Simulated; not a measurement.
Runs of the program on Mo. The structure is cubic, space group Im-3m (No. 229). Conventional cell: a = 3.168 Å, b = 3.168 Å, c = 3.168 Å, α = 90.00°, β = 90.00°, γ = 90.00°. Around Mo (site symmetry m-3m) lie 8 Mo at 2.74 Å.

```csv
task,level,potentials or basis,spin,k mesh,cutoff (eV),smearing,pressure (GPa)
band structure,PBEsol,"all-electron LAPW, relativistic spinors","SOC, no magnetisation",9 × 9 × 9,250,fermi-dirac 0.05 eV,(b)
band structure,r2SCAN,"all-electron LAPW, scalar-relativistic",off,12 × 12 × 12,249,fermi-dirac 0.05 eV,(a)
band structure,RPBE,"all-electron LAPW, scalar-relativistic",off,12 × 12 × 12,249,fermi-dirac 0.05 eV,1.5
band structure,PBE,"all-electron LAPW, relativistic spinors","SOC, no magnetisation",9 × 9 × 9,250,fermi-dirac 0.05 eV,-2.0
single point,PBE,"all-electron LAPW, scalar-relativistic",off,12 × 12 × 12,249,gaussian 0.017 eV,-1.9
```

Alike in all rows: cell as given; basis error allowed 0.001 eV/atom.

**Question.** Estimate the missing entries.

**Answer.** (a) -4.5; (b) -9.7.

Caveats: the k mesh is thin for a metal, which can move the energy by tens of meV per atom (some runs).

Wall time of the runs: PBE single point, 6.1 s; RPBE band structure, 7.7 s; r2SCAN band structure, 9.9 s; PBE band structure with spin-orbit coupling, 48 s; PBEsol band structure with spin-orbit coupling, 50 s. They ran on one thread of Arm Neoverse V1. This isn't a like-for-like benchmark. The hosts were shared, and the program was a development build.
